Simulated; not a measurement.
## Light or heavy electrons for an n-channel?

Plane-wave DFT, PBE, scalar-relativistic PAW potentials, cutoff 420 eV, no spin-orbit coupling; no spin polarisation. Relaxed crystals whose conduction band edge is a single valley at Γ; masses by central differences along the Cartesian axes of the standard setting. A star marks a structure that wasn't matched here to a measured phase, so it may never have been made and needn't be stable; unstarred phases aren't always the most stable ones.

```tsv
crystal	gap (eV)	gap kind	m_x	m_y	m_z (mₑ)
ZnSe (F-43m)	1.15	direct	0.0906	0.0906	0.0906
AlN (P6_3mc)	4.03	direct	0.296	0.296	0.282
Na₂Te (Fm-3m)	2.03	direct	0.215	0.215	0.215
ZnInGaO₄ (R3m)*	1.11	direct	0.186	0.186	0.171
InP (F-43m)	0.44	direct	0.039	0.039	0.039
Ga₂Se₃ (Cc)	1.04	direct	0.16	0.162	0.124
```

Task: Take a film 3 nm thick, normal along z, current along x, at 300 K. Work out the injection velocity, the density-of-states capacitance and the confinement shift.

Result: For a non-degenerate gas v_T = √(2k_BT/πm_x) = 5.38×10⁶ cm/s ÷ √(m_x/mₑ); one valley with both spins has C_Q = e²√(m_x m_y)/πħ² = 66.9 μF/cm² × √(m_x m_y)/mₑ; hard walls lift the first subband by ħ²π²/(2m_z t²) = 376 meV nm² ÷ (t² m_z/mₑ).
| crystal | v_T (10⁷ cm/s) | C_Q (μF/cm²) | shift (meV) |
| --- | --- | --- | --- |
| ZnSe (F-43m) | 1.79 | 6.1 | 461 |
| AlN (P6_3mc) | 0.99 | 19.8 | 148 |
| Na₂Te (Fm-3m) | 1.16 | 14.4 | 194 |
| ZnInGaO₄ (R3m)* | 1.25 | 12.4 | 244 |
| InP (F-43m) | 2.72 | 2.6 | 1071 |
| Ga₂Se₃ (Cc) | 1.34 | 10.8 | 337 |

Task: With a gate oxide of 1 nm equivalent thickness (3.45 μF/cm²), which gives the most current per gate overdrive in the ballistic limit?

Result: The gate capacitance is the series value C_G = 1/(1/C_ox + 1/C_Q), and the current goes as C_G v_T: InP (F-43m) 1.00, ZnSe (F-43m) 0.97, Ga₂Se₃ (Cc) 0.87, ZnInGaO₄ (R3m)* 0.83, Na₂Te (Fm-3m) 0.80, AlN (P6_3mc) 0.72 (relative). For an isotropic mass C_G v_T peaks where C_Q = C_ox, at about 0.05 mₑ. This measure doesn't part those within 10 % of the top value: InP (F-43m), ZnSe (F-43m). C_Q is the degenerate value and v_T the non-degenerate one; at high drain bias only forward-going states fill, which halves C_Q, while degeneracy raises the velocity, so values within about 10 % of each other aren't ranked. Scattering and the charge centroid are left out, and so are side valleys, which confinement lifts less and can make the lowest. Members with gaps over 3 eV here are hard to dope and contact. Compounds of alkali metals are ruled out in practice, since their ions drift in the gate field. Where the shift is over a third of the gap (ZnSe (F-43m), InP (F-43m)) the band isn't parabolic that far up, so the true shift is smaller and the mass larger. Semilocal functionals give gaps too small and so, as a rule, masses too light.

Spin-orbit coupling, left out, matters for the members with heavy elements.

Cost: about 27 core-minutes for the runs cited, on Arm Neoverse V1, Arm Neoverse V2, Intel Xeon Processor @ 2.70GHz and other processors (shared hosts).